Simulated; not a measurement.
**Polymorphs and borrowed structures of Cs₂Pt**

Cs₂Pt was placed in 5 structures, taken from a database of computed structures, borrowed from other compounds or built from prototypes, and relaxed with PBEsol and then r2SCAN+rVV10 in a plane-wave code, symmetry kept. Energies are static, from a final single point; gaps are the least over its mesh and special points. Computed values for non-magnetic cells; some structures come from databases, others from prototypes and may be hypothetical.

```tsv
start	ends in	volume (Å³/atom)	energy, r2SCAN+rVV10 (meV/atom)	gap, r2SCAN+rVV10 (eV)	shaken (PBEsol)
database cell P6_3/mmc (6 atoms)	P6_3/mmc	36.07	15	2.08	returns (6 atoms)
K2O type (No. 143)	P-62m	37.94	0	1.74	not tested
Na2O type (No. 166)	R-3m	40.96	82	1.68	returns (6 atoms)
Te2Mo type (No. 187)	P-6m2	50.09	260	0.50	returns (6 atoms)
Ag2S type (No. 36)	P6_3/mmc	36.06	15	2.07	returns (6 atoms)
```
Energies count from the lowest cell; the last column tells what a randomly displaced small cell does when relaxed without symmetry, which tests only the distortions that fit it.

Of the symmetric cells the lowest is the one started from K2O type (No. 143), which ends in P-62m (No. 189), 15 meV an atom below the next (database cell P6_3/mmc (6 atoms)). Other structures, not tried here, could lie lower.

The start from Ag2S type (No. 36) relaxes into the same structure as database cell P6_3/mmc (6 atoms).

The cells in order of energy (the first three):
- K2O type (No. 143): P-62m, 37.94 Å³ an atom. Around Cs lie 5 Pt at 3.59–3.69 Å and 6 Cs at 3.87–4.06 Å; around Cs lie 4 Pt at 3.29–3.43 Å and 8 Cs at 3.88–4.06 Å; around Pt lie 9 Cs at 3.29–3.69 Å; around Pt lie 9 Cs at 3.43–3.59 Å.
- database cell P6_3/mmc (6 atoms): P6_3/mmc, 36.07 Å³ an atom. Cs has 5 Pt at 3.30–3.83 Å and 6 Cs at 3.81 Å; Cs has 8 Cs at 3.81–3.83 Å and 6 Pt at 3.81 Å; Pt has 11 Cs at 3.30–3.83 Å.
- Na2O type (No. 166): R-3m, 40.96 Å³ an atom. Cs has 3 Pt at 3.38 Å and 3 Cs at 3.81 Å; Cs has 4 Pt at 3.43–3.58 Å and 3 Cs at 3.87 Å; Pt has 7 Cs at 3.38–3.58 Å.

The lowest symmetric cell:
```
CELL_PARAMETERS angstrom
5.14659 -0.00030 0.00001
0.00049 8.75313 0.00533
0.00028 4.37121 7.58333
ATOMIC_POSITIONS crystal
Cs 0.06725 0.33477 0.74357
Cs 0.56728 0.07619 0.59167
Cs 0.56728 0.59327 0.33311
Cs 0.06725 0.92429 0.33308
Cs 0.56728 0.33473 0.07459
Cs 0.06725 0.74519 0.92264
Pt 0.56717 0.66805 0.66646
Pt 0.06728 0.33473 0.33312
Pt 0.56712 0.00139 0.99981
```

Spin-orbit coupling is left out, which matters wherever the heavy atoms make up the band edges.

Wall time of the runs with 3 to 9 atoms in the input: r2SCAN+rVV10 single point (5 runs), 50 s to 1.7 min each; PBEsol relaxation (9 runs), 71 s to 4.4 min each; r2SCAN+rVV10 relaxation (5 runs), 2.7 to 12 min each. They ran on 2 to 4 threads of various Arm Neoverse and Intel Xeon processors. Launch command of the longest: `dft run input.yaml --threads 2 --pin off --max-ram 2211MiB --backend cpu --events-out ev --progress --plain --runs-dir out`. The times give a sense of scale, and aren't a controlled comparison. The hosts were shared, so the times are rough. The program was a development build.
